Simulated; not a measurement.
YSi$_{2}$Ir$_{2}$ (P4/nmm): electronic heat capacity and spin susceptibility from the density of states

All numbers below come from an electronic-structure code, DFT PBE, scalar-relativistic, plane waves, PAW.

Settings: cutoff 420 eV, Γ-centred mesh 10×10×4 on the computed 10-atom cell, Gaussian smearing of 0.10 eV; no spin polarisation.

Relaxed cell: P4/nmm, a = 4.133 Å, b = 4.133 Å, c = 9.847 Å, α = 90.00°, β = 90.00°, γ = 90.00°, 10 atoms in the primitive cell.

The density of states at the Fermi level is 5.210 states/eV in the cell of 10 atoms (2 formula units; both spins, tetrahedra on a 15×15×6 mesh).

What Sommerfeld coefficient and Pauli susceptibility does this give?

Per formula unit N(E_F) = 2.605 states/eV. γ = (π²/3) k_B² N(E_F) N_A = 2.357 mJ/(mol K²) per state/eV, so γ = 6.1 mJ/(mol K²), a mole of formula units. χ_P = μ_B² N(E_F) N_A = 3.23×10⁻⁵ emu/mol per state/eV gives 8.4×10⁻⁵ emu/mol. This is the bare band result: a measured γ of the same phase is as a rule larger by a factor 1 + λ from phonons and spin fluctuations, the spin part of χ is larger by the Stoner factor, and a measured χ also holds orbital and core terms. N(E_F) at one energy is sensitive to the mesh where the density of states has sharp peaks.

Spin-orbit coupling is left out, which matters for the bands of heavy elements.

Cost: 1 run of about 5.6 core-minutes, on Arm Neoverse V1 (shared hosts).